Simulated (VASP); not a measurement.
YSi2:

```
Y Si
1.0
     3.85000    0.00000    0.00000
    -1.92500    3.33420    0.00000
     0.00000    0.00000    4.14000
Y Si
1 2
Direct
  0.00000 0.00000 0.00000
  0.66667 0.33333 0.50000
  0.33333 0.66667 0.50000
```

```yaml
Program: VASP 6.6.1
Task: single point
Functional: PBE
Potentials_or_basis: VASP PAW PBE potentials, release 64 (Y_sv, Si)
Cutoff: 900 eV
k_mesh: 8 × 8 × 7
Occupations: gaussian, width 0.02 eV
Spin: no spin polarisation
```

On this cell: pressure 10.6 GPa; largest force under 0.003 eV/Å; band gap on the k mesh none (metal or under the smearing width).

The same run follows on a disturbed copy (grid = ENCUT=900 k=8x8x7 ISMEAR=0 SIGMA=0.02 PREC=Accurate EDIFF=1e-08 LREAL=False ADDGRID=False LASPH=True; atoms moved at random, drawn with an rms of 0.1 Å):

```
Y Si
1.0
     3.85000    0.00000    0.00000
    -1.92500    3.33420    0.00000
     0.00000    0.00000    4.14000
Y Si
1 2
Direct
  0.01155 0.97676 0.98294
  0.66116 0.31073 0.50304
  0.32636 0.65173 0.49788
```

Q: What does the disturbed cell give?

A: The energy (extrapolated to zero smearing) moves by +16.5 meV/atom; pressure 11.0 GPa; largest force 0.808 eV/Å; band gap on the k mesh none (metal or under the smearing width).

Forces on the atoms (eV/Å):
```
Y   -0.349  0.069  0.725
Si  -0.152  0.404 -0.343
Si   0.501 -0.473 -0.382
```

Stress tensor (GPa, compression positive):
```
14.91  0.83 -0.51
 0.83 17.21  0.10
-0.51  0.10  0.82
```

Time and hardware: of two timed runs behind this (PBE single point; inputs of 3 atoms), the shorter took 64 s of wall time and the longer 6.2 min, on one MPI rank of Intel Xeon Platinum 8488C (Sapphire Rapids). Launch command: `mpirun -np 1 vasp_std > vasp.out`. The hosts were shared with other jobs, which can slow a run.
